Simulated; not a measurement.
Input, command and steps of a relaxation.

```yaml
crystal:
  lattice:
    - [2.701113904, 0.0, 0.0]
    - [-1.350556952, 2.3392332594, 0.0]
    - [0.0, 0.0, 4.0767424847]
  atoms:
    - { symbol: Li, position: [0.0, 0.0, 0.5] }
    - { symbol: Pt, position: [0.6666666667, 0.3333333333, 0.0] }
basis:
  ecutwfc: 420
kpoints:
  mp_grid: { grid: [18, 18, 10] }
hamiltonian:
  xc: pbe
scf:
  occupations: { method: gaussian, width: 0.1 }
output:
  forces: true
  stress: true
  eigenvalues: true
relax:
  adjacent_minimum: "off"
  f_tol: 0.008
  max_steps: 50
  cell: { stress_tol: 0.08, p_target: 10.0 }
```

```bash
dft run input.yaml --threads 1 --pin off --max-ram 1331MiB --backend cpu --events-out ev --progress --plain --runs-dir out
```

Theory: DFT PBE, scalar-relativistic, plane waves, PAW.

Of 5 frames 4 are shown, positions in Å and forces in eV/Å; the SCF threshold varies from step to step. Steps run on the plane waves of an earlier cell, with a Pulay correction in the pressure. The basis is chosen afresh for the last frame, the zero of the energies, and at times for earlier ones too; energy and pressure step there, also at an unchanged geometry. The relaxation lowers the enthalpy F + PV at the target pressure, so the free energy itself can rise.

```xyz
2
Lattice="2.7011 0.0000 0.0000 -1.3506 2.3392 0.0000 0.0000 0.0000 4.0767" Properties=species:S:1:pos:R:3:forces:R:3 pbc="T T T" step=1 free_energy_over_end_meV_per_atom=2.36 pressure_GPa=10.98
Li    0.0000    0.0000    2.0384    0.0000    0.0000    0.0000
Pt    1.3506    0.7797    0.0000    0.0000    0.0000    0.0000
2
Lattice="2.7252 0.0000 0.0000 -1.3626 2.3601 0.0000 0.0000 0.0000 4.0454" Properties=species:S:1:pos:R:3:forces:R:3 pbc="T T T" step=2 free_energy_over_end_meV_per_atom=-6.08 pressure_GPa=8.45
Li    0.0000    0.0000    2.0227    0.0000    0.0000    0.0000
Pt    1.3626    0.7867    0.0000    0.0000    0.0000    0.0000
2
Lattice="2.7145 0.0000 0.0000 -1.3572 2.3508 0.0000 0.0000 0.0000 4.0375" Properties=species:S:1:pos:R:3:forces:R:3 pbc="T T T" step=3 free_energy_over_end_meV_per_atom=1.17 pressure_GPa=10.17
Li    0.0000    0.0000    2.0187    0.0000    0.0000    0.0000
Pt    1.3572    0.7836    0.0000    0.0000    0.0000    0.0000
2
Lattice="2.7145 0.0000 0.0000 -1.3572 2.3508 0.0000 0.0000 0.0000 4.0432" Properties=species:S:1:pos:R:3:forces:R:3 pbc="T T T" step=5 free_energy_over_end_meV_per_atom=0.00 pressure_GPa=10.00
Li    0.0000    0.0000    2.0216    0.0000    0.0000    0.0000
Pt    1.3572    0.7836    0.0000    0.0000    0.0000    0.0000
```

Spin–orbit coupling is left out, which can shift energies with elements as heavy as these.

The run behind this (2 atoms in its input) took 16 s of wall time on one thread (processor not recorded). The program was a development build.
